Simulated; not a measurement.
Runs of the program on YbAl3. It takes space group Pm-3m (No. 221, cubic). Conventional cell: a = 4.292 Å, b = 4.292 Å, c = 4.292 Å, α = 90.00°, β = 90.00°, γ = 90.00°. Yb (site symmetry m-3m) has 12 Al at 3.03 Å as nearest neighbours. Around Al (site symmetry 4/mmm) lie 4 Yb at 3.03 Å and 8 Al at 3.03 Å. The cell comes from a database or a generator and needn't be the stable form of this composition.

```tsv
task	level	cell	smearing	pressure (GPa)	moment (μB)	relaxed volume (Å³/atom)
relaxation of cell and atoms	PBEsol+D3(BJ)	relaxed	fermi-dirac 0.05 eV	0.0	0.00	(a)
single point	PBE	as given	gaussian 0.027 eV	-2.8	0.00	-
relaxation of cell and atoms	BLYP+D4	relaxed	fermi-dirac 0.05 eV	0.0	0.00	18.34
relaxation of cell and atoms	PBEsol+D4	relaxed	fermi-dirac 0.05 eV	0.0	0.00	(b)
relaxation of cell and atoms	revPBE+D4	relaxed	fermi-dirac 0.05 eV	0.0	0.00	18.16
```

Alike in all rows: potentials or basis built-in PAW; spin collinear, ferromagnetic start; k mesh 6 × 6 × 6; cutoff (eV) 420.

Problem. Estimate the missing entries.

Solution. (a) 17.49; (b) 17.89.

Caveats: without U or exact exchange the f levels are misplaced, which can close gaps and shift moments and volumes; the starting moments weren't kept; the plane-wave basis is chosen anew once the cell has moved, so the energies of steps on either side of that aren't comparable (some runs); the PAW data sets come from PBE, with cores solved anew for the run's functional, which leaves a small shift of forces and pressure (some runs).

Wall-clock times with 4 atoms in the input: PBEsol+D4 cell relaxation, 5.8 s on 2 threads; PBE single point, 6 s on one thread; PBEsol+D3(BJ) cell relaxation, 6.2 s on 2 threads; BLYP+D4 cell relaxation, 9.8 s on 2 threads; revPBE+D4 cell relaxation, 12 s on 2 threads. They ran on various AMD EPYC and Intel Xeon processors. The times give a sense of scale, and aren't a controlled comparison. The hosts were shared, and the program was a development build.
